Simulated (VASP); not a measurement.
Write the native input for VASP 6.6.1 that does the following.

```
Task                   : single point
Functional             : r2SCAN
Potentials or basis    : VASP PAW PBE potentials, release 64 (Ca_sv, F)
Cutoff                 : 520 eV
k mesh                 : 8 × 8 × 8
Occupations            : gaussian, width 0.05 eV
Spin                   : no spin polarisation
Dipole correction      : no
Further INCAR settings : ALGO = Normal; EDIFF = 1e-07; NBANDS = 19
```

Crystal: CaF2.

```
Ca F
1.0
     0.00000    2.51275    2.62200
     2.51275    0.00000    2.62200
     2.51275    2.51275    0.00000
Ca F
1 2
Direct
  0.00000 0.00000 0.00000
  0.25000 0.25000 0.25000
  0.75000 0.75000 0.75000
```

The cell isn't the ideal one: strain -0.080 along x and y, -0.040 along z, atoms carried along.

One way to write it, as run:

POSCAR

```
CaF2
1.0
    0.0000000000      2.5127500000      2.6220000000
    2.5127500000      0.0000000000      2.6220000000
    2.5127500000      2.5127500000      0.0000000000
Ca F
1 2
Direct
    0.0000000000      0.0000000000      0.0000000000
    0.2500000000      0.2500000000      0.2500000000
    0.7500000000      0.7500000000      0.7500000000
```

INCAR.step1

```
SYSTEM = CaF2
ALGO = Normal ; EDIFF = 1E-4
ENCUT = 520 ; GGA = PE
ISMEAR = 0 ; LASPH = .TRUE.
LCHARG = .FALSE. ; LREAL = .FALSE.
LWAVE = .TRUE. ; NBANDS = 19
NELM = 60 ; PREC = Accurate
SIGMA = 0.05
```

INCAR.step2

```
SYSTEM = CaF2
ALGO = Normal ; EDIFF = 1E-7
ENCUT = 520 ; ISIF = 2
ISMEAR = 0 ; ISTART = 1
LASPH = .TRUE. ; LCHARG = .FALSE.
LMIXTAU = .TRUE. ; LREAL = .FALSE.
LWAVE = .FALSE. ; METAGGA = R2SCAN
NBANDS = 19 ; NELM = 60
PREC = Accurate ; SIGMA = 0.05
```

KPOINTS

```
k-points
0
G
  8 8 8
  0 0 0
```

Potentials or basis: VASP PAW PBE potentials, release 64 (Ca_sv, F).

Command:

```console
$ cat potpaw_PBE.64/Ca_sv/POTCAR potpaw_PBE.64/F/POTCAR > POTCAR
$ cp INCAR.step1 INCAR
$ mpirun -np 1 vasp_std > vasp.out
$ cp INCAR.step2 INCAR
$ mpirun -np 1 vasp_std > vasp.out
```

It gave:

```
Pressure               : 28.8 GPa
Band gap on the k mesh : 9.07 eV, indirect (least direct gap 9.17 eV)
```

Caveat: so large a pressure means that the cell lies far from this level's equilibrium, or that cutoff or potentials fall short; the potentials were made for another functional, which shifts forces and pressure.

Wall time 100 s on 1 thread of AMD EPYC 9R45 96-Core Processor (Zen 5), with other jobs on the host, peak memory 0.16 GiB.
